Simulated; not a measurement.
KBr, DFT, r2SCAN, PAW with the program's default frozen-core files, scalar-relativistic, run on 1 thread of Arm Neoverse V2 on a shared host.

The cell is the one relaxed in the Materials Project (mp-23251), not relaxed further here; entries there can be hypothetical. The listed cell was then made from it by scaling, straining or moving an atom.

Command: `dft run input.yaml --threads 1 --pin off --max-ram 2048MiB --backend cpu --events-out ev --progress --plain --runs-dir out`

```yaml
crystal:
  lattice:
    - [-0.0988362291, 3.2451228552, 3.2451228552]
    - [3.2451228552, -0.0988362291, 3.2451228552]
    - [3.2451228552, 3.2451228552, -0.0988362291]
  atoms:
    - { symbol: K, position: [0.0, 0.0, 0.0] }
    - { symbol: Br, position: [0.5, 0.5, 0.5] }
kpoints:
  mp_grid: { grid: [7, 7, 7] }
scf:
  occupations: { method: fermi_dirac, width: 0.02 }
hamiltonian:
  xc: r2scan
  pseudopotentials: { kind: paw }
output:
  forces: true
  stress: true
  eigenvalues: true
  efg: { contact_densities: true }
```

How large is the problem that the program sets up?

44 irreducible k-points, 1837 plane waves at Γ, 12 bands.

About how long does it take?

6.8 s of wall time for 6 SCF iterations. Times on shared machines scatter by tens of per cent.

And the same cell and mesh by LAPW (all electrons), asked for forces, stress, eigenvalues, on the same hardware?

8.5 s.

And the same cell and mesh by crystal-made all-electron datasets, asked for forces, stress, eigenvalues, efg, on the same hardware?

8.4 s.
